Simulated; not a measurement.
The system is ZrO2.

```
Zr O
1.0
     3.59610    0.00000    0.00000
     0.00000    3.59610    0.00000
     0.00000    0.00000    5.17700
Zr O
2 4
Direct
  0.50000 0.50000 0.50000
  0.00000 0.00000 0.00000
  0.50000 0.00000 0.79700
  0.50000 0.00000 0.29700
  0.00000 0.50000 0.70300
  0.00000 0.50000 0.20300
```

| Quantity | Value |
| --- | --- |
| Program | unnamed code |
| Task | relaxation of cell and atoms |
| Functional | SVWN5 |
| Potentials or basis | built-in PAW |
| Cutoff | 420 eV (not typed: the program's choice for these potentials) |
| k mesh | 7 × 7 × 5 |
| Occupations | fermi-dirac, width 0.05 eV |
| Spin | no spin polarisation |

At the start: volume 11.16 Å³/atom.

Where does the relaxation end?

It ends after 8 steps and the volume is 10.77 Å³/atom (-3.4 %); space group P4_2/nmc (No. 137, to 0.05 Å).

The path:
| step | energy change (eV) | largest force (eV/Å) | volume (Å³) |
| --- | --- | --- | --- |
| 1 | 0.0000 | 0.0805 | 66.95 |
| 2 | -0.0636 | 0.0624 | 64.35 |
| 3 | -0.0638 | 0.0348 | 64.85 |
| 4 | -0.0653 | 0.0111 | 64.71 |
| 5 | -0.0652 | 0.0006 | 64.74 |
| 6 | -0.0534 | 0.0008 | 64.74 |
| 7 | -0.0541 | 0.0002 | 64.64 |
| 8 | -0.0534 | 0.0003 | 64.64 |

Final structure:
```
Zr O
1.0
     3.55682    0.00000    0.00000
     0.00000    3.55682    0.00000
     0.00000    0.00000    5.10981
Zr O
2 4
Direct
  0.50000 0.50000 0.50000
  0.00000 0.00000 0.00000
  0.50000 0.00000 0.79284
  0.50000 0.00000 0.29284
  0.00000 0.50000 0.70716
  0.00000 0.50000 0.20716
```

Caveat: the plane-wave basis is chosen anew once the cell has moved, so the energies of steps on either side of that aren't comparable; the pressure holds a Pulay correction of +1.0 GPa for the finite cutoff; the PAW data sets come from PBE, with cores solved anew for the run's functional, which leaves a small shift of forces and pressure.

The SVWN5 cell relaxation behind this (6 atoms in its input) took 13 s of wall time on 2 threads of AMD EPYC 7B13 (Zen 3), with a peak memory of 0.48 GiB. Command: `dft run input.yaml --threads 2 --pin off --max-ram 5120MiB --backend cpu --events-out ev --progress --plain --runs-dir out`. The host was shared, and the program was a development build.
